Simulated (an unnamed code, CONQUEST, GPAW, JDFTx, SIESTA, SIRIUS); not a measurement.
# TiClO: 6 runs at one level of theory

```
Ti Cl O
1.0
     3.38000    0.00000    0.00000
     0.00000    3.79000    0.00000
     0.00000    0.00000    8.03000
Ti Cl O
2 2 2
Direct
  0.50134 0.00526 0.87744
  0.00909 0.50458 0.11888
  0.98284 0.00366 0.68538
  0.50284 0.49749 0.32102
  0.99720 0.00608 0.06204
  0.49276 0.50543 0.93721
```

Atoms were shifted at random by some hundredths of an Å from the given cell, which wasn't relaxed again for these runs.

Alike in all runs: task single point; functional PBEsol; k mesh 8 × 7 × 4; occupations fermi-dirac, width 0.05 eV; no spin polarisation; no spin-orbit coupling. Pressure is positive in compression and, in plane waves, holds the error of the finite cutoff.

```csv
program and potentials,plane-wave cutoff (eV),notes,pressure (GPa),largest force (eV/Å),energy over the undisturbed cell (meV/atom)
"CONQUEST, PseudoDojo NC PBEsol, DZP, grid cutoff 150 Ha",-,atomic basis,-0.33,2.481,5.17
"SIESTA, files PseudoDojo sr-pbesol-0.4.1-standard, DZP (energy shift 0.003 Ry; two zetas on semicore shells)",-,atomic basis,0.15,2.395,5.37
"unnamed code, all-electron LAPW, scalar-relativistic",-,-,-0.97,2.455,-
"GPAW, PAW data sets generated for this functional",800,-,-0.48,2.437,-
"SIRIUS, PseudoDojo 0.4.1 PBEsol standard (scalar relativistic)",1152,-,-1.15,2.476,-
"JDFTx, PseudoDojo-SR-PBEsol-0.4.1-standard with smoothed tails",1143,-,-1.15,2.476,-
```

Force on atom 1 (Ti), eV/Å:

```json
{"program and potentials": "CONQUEST, PseudoDojo NC PBEsol, DZP, grid cutoff 150 Ha", "x": "-0.503", "y": "-0.006", "z": "2.430"}
{"program and potentials": "SIESTA, files PseudoDojo sr-pbesol-0.4.1-standard, DZP (energy shift 0.003 Ry; two zetas on semicore shells)", "x": "-0.490", "y": "0.008", "z": "2.344"}
{"program and potentials": "unnamed code, all-electron LAPW, scalar-relativistic", "x": "-0.492", "y": "0.006", "z": "2.406"}
{"program and potentials": "GPAW, PAW data sets generated for this functional", "x": "-0.502", "y": "0.006", "z": "2.385"}
{"program and potentials": "SIRIUS, PseudoDojo 0.4.1 PBEsol standard (scalar relativistic)", "x": "-0.493", "y": "0.006", "z": "2.427"}
{"program and potentials": "JDFTx, PseudoDojo-SR-PBEsol-0.4.1-standard with smoothed tails", "x": "-0.493", "y": "0.006", "z": "2.427"}
```

The pressure spans -1.15 (JDFTx, PseudoDojo-SR-PBEsol-0.4.1-standard with smoothed tails) to 0.15 GPa (SIESTA, files PseudoDojo sr-pbesol-0.4.1-standard, DZP (energy shift 0.003 Ry; two zetas on semicore shells)), with all-electron results at -0.97. Rows in atomic bases carry the error of their basis and grid, which can be large.

The functional is the same throughout but for its coding, so the spread measures potentials, basis and numerics; runs on potential files found faulty are left out.

Wall time: PBEsol single point in the unnamed code (6 atoms), 3.4 min on 4 threads. Time covers all that its run computed. The hosts were shared, and the unnamed code was a development build.
